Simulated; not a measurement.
## Structures of Al$_{3}$Pt$_{2}$: which is lowest?

Plane-wave DFT with scalar-relativistic PAW potentials, cutoff 420 eV, Γ-centred meshes chosen by cell and gap, Gaussian smearing with energies taken to zero width. Every cell was relaxed (cell and atoms) in a run of its own, within the symmetry of its start. Functional: PBE.

Relaxed structures (starts from databases or built by putting these elements on another compound's sites):
A. R-3m, 5 atoms in the computed cell, a = 2.941 Å, c = 31.015 Å; sites (symmetry × multiplicity) Al -3m × 3 + 3m × 6, Pt 3m × 6; start: built
B. P-3m1, 5 atoms in the computed cell, a = 4.240 Å, c = 5.234 Å; sites (symmetry × multiplicity) Al -3m. × 1 + 3m. × 2, Pt 3m. × 2; start: built

**Question.** Rank them by energy. Could pressure change the order?

**Answer.**
```tsv
structure	group	E − E(lowest) (meV/atom)	V (Å³/atom)	gap on mesh (eV)
B	P-3m1	0.0	16.30	0.00
A	R-3m	344	15.49	0.00
```

B is lowest, 344 meV/atom under A. A is denser by 0.81 Å³/atom, so pressure favours it: ΔE/ΔV, with ΔE in eV and 1 eV/Å³ = 160.2 GPa, gives about 68 GPa for equal enthalpy if both cells were rigid; at such pressures compression changes ΔV much, so this is a scale only. Other structures may lie lower than all of these, and vibrations aren't counted.

Spin-orbit coupling is left out, which matters for the bands of heavy elements.

Time and hardware: of two timed runs behind this (PBE cell relaxation; inputs of 5 atoms), the shorter took 39 s of wall time and the longer 46 s, on one thread of Arm Neoverse V1 or Intel Xeon 6975P-C (Granite Rapids). Launch command: `dft run input.yaml --threads 1 --pin off --max-ram 2560MiB --backend cpu --events-out ev --progress --plain --runs-dir out`. The hosts were shared, so the times are rough. The program was a development build.
